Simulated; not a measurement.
# TlBi2 (P6/mmm): reference runs

Reference runs on TlBi2: the cell as given and a disturbed copy.

Program: an electronic-structure code. These are calculated values, not measurements. Logs are shortened: lines on timing, memory, paths and dates and some standing lists are left out, and cuts for length are marked.

**1. The crystal as given**

Symmetry: P6/mmm, No. 191, hexagonal system. The conventional cell has a = 5.709 Å, b = 5.709 Å, c = 3.394 Å, α = 90.00°, β = 90.00°, γ = 120.00°. Bi (site symmetry -6m2) is surrounded by 5 Bi at 3.30 to 3.39 Å and 6 Tl at 3.71 Å. Tl (site symmetry 6/mmm) has 2 Tl at 3.39 Å and 12 Bi at 3.71 Å as nearest neighbours.

The cell is a database's computed one.

**2. Single point, PBE**

input.yaml

```yaml
crystal:
  lattice:
    - [5.7086645028, 0.0, 0.0]
    - [-2.8543322514, 4.9438484811, 0.0]
    - [0.0, 0.0, 3.39375558]
  atoms:
    - { symbol: Bi, position: [0.3333333333, 0.6666666667, 0.5] }
    - { symbol: Bi, position: [0.6666666667, 0.3333333333, 0.5] }
    - { symbol: Tl, position: [0.0, 0.0, 0.0] }
hamiltonian:
  xc: pbe
  pseudopotentials: { kind: paw }
kpoints:
  mp_grid: { grid: [6, 6, 8] }
scf:
  occupations: { method: fermi_dirac, width: 0.05 }
output:
  forces: true
  stress: true
  eigenvalues: true
```

Potentials or basis: built-in PAW.

Launch:

```console
> dft run input.yaml --threads 2 --pin off --max-ram 5120MiB --backend cpu --events-out ev --progress --plain --runs-dir out
```

Log:

```text
Warning: RAYON_NUM_THREADS=2 ignored (pool sized by the plan → 2); use --threads N
Engine: dft, x86_64-unknown-linux-gnu
Pseudopotentials: kind: paw
Pseudopotential: Bi, paw, valence charge 15, recommended cutoff 420 eV (normal), Bi.paw
Pseudopotential: Tl, paw, valence charge 13, recommended cutoff 420 eV (normal), Tl.paw
Functional definition: PBE
  parameter kappa = 0.804
  parameter beta = 0.06672455060314922
  exchange = pbe_x(kappa = kappa, mu = beta*pi^2/3)
  correlation = pbe_c(beta = beta)
Crystal: 3 atoms, lattice volume = 95.781 Å³
Basis set: ecut = 420 eV, 1883 PW (Γ), exchange–correlation on 80×80×48 points (8 copies of the dense FFT grid, shifted against one another)
Bands: 26, of which v1, the nominal top of the filled ones, is band 22 counted from 1 (21 counted from 0)
Symmetry: 24 space group operations
Space group: P6/mmm (ITA 191), of the structure as read, at distance tolerance 4.6e-5 Å
k-points: 35 of 288
Non-local potential: Bi, projectors of the file, l = 0: 2, l = 1: 2, l = 2: 2, l = 3: 2
Non-local potential: Tl, projectors of the file, l = 0: 2, l = 1: 2, l = 2: 2, l = 3: 1
PAW form: soft (Blöchl's): semilocal exchange-correlation on the pseudo side does not see the compensation charge
PAW one-centre angular grid: Bi, 590 points (default); XC on 64 Gauss nodes
PAW one-centre angular grid: Tl, 590 points (default); XC on 64 Gauss nodes
Initial density: superposition of atomic densities (neutral atoms: chi_scale 0, normalization atom), corrected by the library's trained network
Initial wavefunctions: pseudopotential atomic-orbital guess
Functional: x = pbe(κ = 0.804, μ = 0.2195149727645171), c = pbe(β = 0.06672455060314922)
SCF iter   1: F=—  HF=-36237.296643 eV  |F-HF|=—  |Δ(HF+E_count)|=         —  Δρ=1.20e-3  dr2=2.37e-3  ethr=1.77e-3  ⟨swp⟩=6.5  Hψ=4245  notcnv=0
preconditioner: auto → Kerker (q_TF=auto, 2.387 Å⁻¹)  [metal: Δε(μ)=0.026 eV  Ē_g=17.402 eV  σ=0.050 eV  W_gap=0.13  n_scr=26 (ndim 8)  ℏωp=24.9 eV  f_vac=0.000  D(μ)=1.92/eV (n_scr^D=8)]
SCF iter   2: F=—  HF=-36237.295015 eV  |F-HF|=—  |Δ(HF+E_count)|=   1.63e-3  Δρ=6.64e-4  dr2=7.21e-4  ethr=5.52e-6  ⟨swp⟩=2.1  Hψ=1963  notcnv=0  defer=1
SCF iter   3: F=—  HF=-36237.295033 eV  |F-HF|=—  |Δ(HF+E_count)|=   1.83e-5  Δρ=2.64e-4  dr2=1.21e-4  ethr=1.68e-6  ⟨swp⟩=2.6  Hψ=1303  notcnv=0  defer=1
SCF iter   4: F=—  HF=-36237.295024 eV  |F-HF|=—  |Δ(HF+E_count)|=   9.68e-6  Δρ=1.00e-4  dr2=8.49e-6  ethr=2.82e-7  ⟨swp⟩=2.0  Hψ=1083  notcnv=0  defer=1
SCF iter   5: F=—  HF=-36237.295013 eV  |F-HF|=—  |Δ(HF+E_count)|=   1.05e-5  Δρ=2.17e-5  dr2=3.98e-7  ethr=1.97e-8  ⟨swp⟩=2.0  Hψ=1660  notcnv=0  defer=1
SCF iter   6: F=-36237.295013 eV  HF=-36237.295013 eV  |F-HF|=4.89e-8  |Δ(HF+E_count)|=   1.72e-7  Δρ=9.35e-6  dr2=6.22e-8  ethr=2.33e-10  ⟨swp⟩=6.7  Hψ=4494  notcnv=0
SCF 1 converged in 6 iterations: F = -36237.295013 eV  dr2 = 6.22e-8
SCF converged after 6 iterations
Free energy (F): -36237.295013 eV
Harris-Foulkes:  -36237.295013 eV  (|F-HF|=4.89e-8)
Internal energy: -36237.280085 eV  (E = F + TS)
E sigma→0 (E₀):  -36237.287549 eV
Entropy (-TS):   -0.014928 eV (-4.976 meV/atom)
Fermi energy:    10.708899 eV
--- Per-component energies (eV) ---
  E_band       = -187.688409
  E_kinetic    = 937.065548
  E_local      = -3809.222601  (includes V_loc(G=0)·N_el)
  E_nonlocal   = 1436.454318
  E_hartree    = 1261.018793
  E_xc         = -533.536748
  E_vxc        = -430.800672  (∫ρ·V_xc dr)
  E_paw        = -31489.358932  (= ΣΔE_a)
  E_vpaw       = -843.233933  (= ΣTr[D̂ρ^β])
  E_aug_tail   = -0.000831  (compensation charges beyond the density's cutoff)
  E_ewald      = -4039.699632
  E_smearing   = -0.014928  (= −TS)
  E_closure    = 0.000000  (closes the sum)
  Σ components = -36237.295013   (vs F -36237.295013, Δ=0.00e0)
--- Forces (eV/Å), atoms counted from 1 ---
  atom   1  Bi     0.00000000     0.00000000     0.00000000
  atom   2  Bi    -0.00000000    -0.00000000     0.00000000
  atom   3  Tl    -0.00000000     0.00000000     0.00000000
  max |Σ_I F_I| component: 5.55e-17 eV/Å
--- Stress (GPa, compression-positive) ---
        0.853712       0.000000       0.000000
       -0.000000       0.853712       0.000000
        0.000000       0.000000       0.734713
  P = ⅓ Tr σ = 0.8140 GPa (8.140 kbar)
--- Band table (eV; the first three rows and the last of 35) ---
  k-point 0: bands = ["-12.4448", "-12.3655", "-12.3655", "-12.3458", "-12.2916", "-12.2916", "-12.2828", "-12.2828", "-12.2416", "-12.2416", "-2.2311", "-1.1885", "-0.9087", "-0.9087", "-0.7664", "-0.7664", "0.7088", "4.5638", "7.4424", "7.4424", "8.7334", "8.7334", "12.8056", "15.9253", "17.0940", "17.0940"]
  k-point 1: bands = ["-12.4180", "-12.3646", "-12.3646", "-12.3168", "-12.3013", "-12.3013", "-12.2820", "-12.2820", "-12.2497", "-12.2497", "-2.0596", "-1.1042", "-0.9010", "-0.9010", "-0.8033", "-0.8033", "0.8670", "4.6801", "7.6049", "7.6049", "8.9803", "8.9803", "11.1709", "14.2471", "16.9175", "16.9175"]
  k-point 2: bands = ["-12.3624", "-12.3624", "-12.3532", "-12.3248", "-12.3248", "-12.2802", "-12.2802", "-12.2691", "-12.2691", "-12.2465", "-1.5793", "-0.8992", "-0.8900", "-0.8900", "-0.8824", "-0.8824", "1.3100", "4.9320", "8.0480", "8.0480", "9.0134", "9.6972", "9.6972", "11.6702", "14.2898", "15.8535"]
  k-point 34: bands = ["-12.4192", "-12.3659", "-12.3437", "-12.3437", "-12.3280", "-12.3280", "-12.2900", "-12.2134", "-12.1771", "-12.1771", "-1.0843", "-1.0843", "-0.8593", "-0.8593", "-0.6392", "0.6889", "0.6889", "5.8097", "6.9391", "6.9617", "6.9617", "11.1160", "11.1160", "11.8682", "13.7917", "13.7917"]
```

Wall time 2.2 s (2 threads of Intel Xeon at 2.70GHz, shared host); peak memory 0.42 GiB.

What came out:

| Quantity | Value |
| --- | --- |
| Free energy | -36237.2950 eV |
| Pressure | 0.8 GPa |
| Band gap on the k mesh | none (metal or under the smearing width) |

Levels at points of the mesh, in eV from the Fermi level:
```
             k point  band 18  band 19  band 20  band 21  band 22  band 23  band 24  band 25  band 26
  (0.00, 0.00, 0.00)    -6.15    -3.27    -3.27    -1.98    -1.98     2.10     5.22     6.39     6.39
 (0.00, 0.00, -0.50)    -6.23    -2.16    -1.87    -1.83    -1.83    -0.41     1.33     1.33     1.93
 (0.00, -0.50, 0.00)    -7.30    -4.54    -0.63    -0.18     1.73     2.81     3.17     3.25     3.88
(0.00, -0.50, -0.50)    -5.11    -4.25    -2.72    -2.57    -2.34     1.18     2.17     2.17     3.22
```

Caveat: spin-orbit coupling is left out, which moves the levels of the heavy elements.

**3. Single point, PBE (atoms moved at random, drawn with an rms of 0.05 Å)**

input.yaml, as its differences from that of step 2:

```diff
@@ -6,5 +6,5 @@
   atoms:
-    - { symbol: Bi, position: [0.3333333333, 0.6666666667, 0.5] }
-    - { symbol: Bi, position: [0.6666666667, 0.3333333333, 0.5] }
-    - { symbol: Tl, position: [0.0, 0.0, 0.0] }
+    - { symbol: Bi, position: [0.332634, 0.664119, 0.500111] }
+    - { symbol: Bi, position: [0.668549, 0.33074, 0.487527] }
+    - { symbol: Tl, position: [0.000682, 0.00256, 0.0035] }
 hamiltonian:
```

Potentials or basis: built-in PAW.

Launch:

```console
> dft run input.yaml --threads 2 --pin off --max-ram 5120MiB --backend cpu --events-out ev --progress --plain --runs-dir out
```

Log:

```text
Warning: RAYON_NUM_THREADS=2 ignored (pool sized by the plan → 2); use --threads N
[... 9 set-up lines as earlier in the session ...]
Crystal: 3 atoms, lattice volume = 95.781 Å³
[... 45 lines left out ...]
  atom   1  Bi     0.02477149     0.01968389    -0.00056301
  atom   2  Bi    -0.04718634     0.01974309     0.01957724
  atom   3  Tl     0.02241531    -0.03942719    -0.01901556
  max |Σ_I F_I| component: 1.34e-6 eV/Å
--- Stress (GPa, compression-positive) ---
        0.859905       0.048394      -0.001790
        0.048394       0.863208       0.003998
       -0.001790       0.003998       0.740237
  P = ⅓ Tr σ = 0.8211 GPa (8.211 kbar)
--- Band table (eV; the first three rows and the last of 148) ---
  k-point 0: bands = ["-12.4448", "-12.3671", "-12.3640", "-12.3460", "-12.2931", "-12.2912", "-12.2834", "-12.2813", "-12.2423", "-12.2410", "-2.2317", "-1.1891", "-0.9096", "-0.9092", "-0.7671", "-0.7669", "0.7087", "4.5637", "7.4147", "7.4685", "8.7059", "8.7632", "12.8084", "15.9090", "17.0813", "17.0909"]
  k-point 1: bands = ["-12.4181", "-12.3662", "-12.3631", "-12.3171", "-12.3027", "-12.3005", "-12.2829", "-12.2806", "-12.2505", "-12.2491", "-2.0601", "-1.1048", "-0.9018", "-0.9014", "-0.8040", "-0.8036", "0.8669", "4.6801", "7.5773", "7.6314", "8.9527", "9.0097", "11.1714", "14.2450", "16.9158", "16.9186"]
  k-point 2: bands = ["-12.3645", "-12.3614", "-12.3525", "-12.3262", "-12.3238", "-12.2814", "-12.2791", "-12.2699", "-12.2684", "-12.2467", "-1.5800", "-0.9003", "-0.8905", "-0.8901", "-0.8829", "-0.8827", "1.3094", "4.9324", "8.0203", "8.0755", "9.0130", "9.6693", "9.7257", "11.6695", "14.2894", "15.8391"]
  k-point 147: bands = ["-12.3988", "-12.3852", "-12.3638", "-12.3425", "-12.3137", "-12.3060", "-12.2922", "-12.2349", "-12.1830", "-12.1673", "-1.1514", "-1.0166", "-0.8670", "-0.8520", "-0.6415", "0.3638", "1.0239", "5.6071", "6.4414", "7.9710", "8.1484", "8.3513", "11.8878", "12.8601", "12.9071", "13.9605"]
```

It took 13 s on 2 threads of Intel Xeon at 2.70GHz, shared host; peak memory 0.56 GiB.

Results:

```yaml
Free_energy: -36237.2936 eV
Pressure: 0.8 GPa
Largest_force: 0.055 eV/Å
Band_gap_on_the_k_mesh: none (metal or under the smearing width)
```

Forces in eV/Å, atoms in the order of the input:
```
Bi   0.025  0.020 -0.001
Bi  -0.047  0.020  0.020
Tl   0.022 -0.039 -0.019
```

Stress tensor (GPa, compression positive):
```
0.86 0.05 0.00
0.05 0.86 0.00
0.00 0.00 0.74
```

Levels at points of the mesh, in eV from the Fermi level:
| k point | band 18 | band 19 | band 20 | band 21 | band 22 | band 23 | band 24 | band 25 | band 26 |
| --- | --- | --- | --- | --- | --- | --- | --- | --- | --- |
| (0.00, 0.00, 0.00) | -6.14 | -3.29 | -3.24 | -2.00 | -1.94 | 2.10 | 5.20 | 6.37 | 6.38 |
| (0.00, 0.00, -0.50) | -6.23 | -2.16 | -1.87 | -1.86 | -1.80 | -0.41 | 1.28 | 1.36 | 1.93 |
| (0.00, -0.50, 0.00) | -7.30 | -4.54 | -0.63 | -0.18 | 1.73 | 2.81 | 3.16 | 3.26 | 3.88 |
| (0.00, -0.50, -0.50) | -5.11 | -4.25 | -2.72 | -2.56 | -2.34 | 1.18 | 2.15 | 2.19 | 3.23 |
| (-0.50, 0.00, 0.00) | -7.29 | -4.53 | -0.65 | -0.17 | 1.71 | 2.82 | 3.18 | 3.26 | 3.86 |
| (-0.50, 0.00, -0.50) | -5.11 | -4.24 | -2.71 | -2.57 | -2.33 | 1.17 | 2.15 | 2.19 | 3.21 |
| (-0.50, -0.50, 0.00) | -7.32 | -4.54 | -0.62 | -0.19 | 1.75 | 2.80 | 3.15 | 3.26 | 3.91 |
| (-0.50, -0.50, -0.50) | -5.10 | -4.27 | -2.74 | -2.56 | -2.36 | 1.18 | 2.15 | 2.20 | 3.25 |

Caveat: spin-orbit coupling is left out, which moves the levels of the heavy elements.
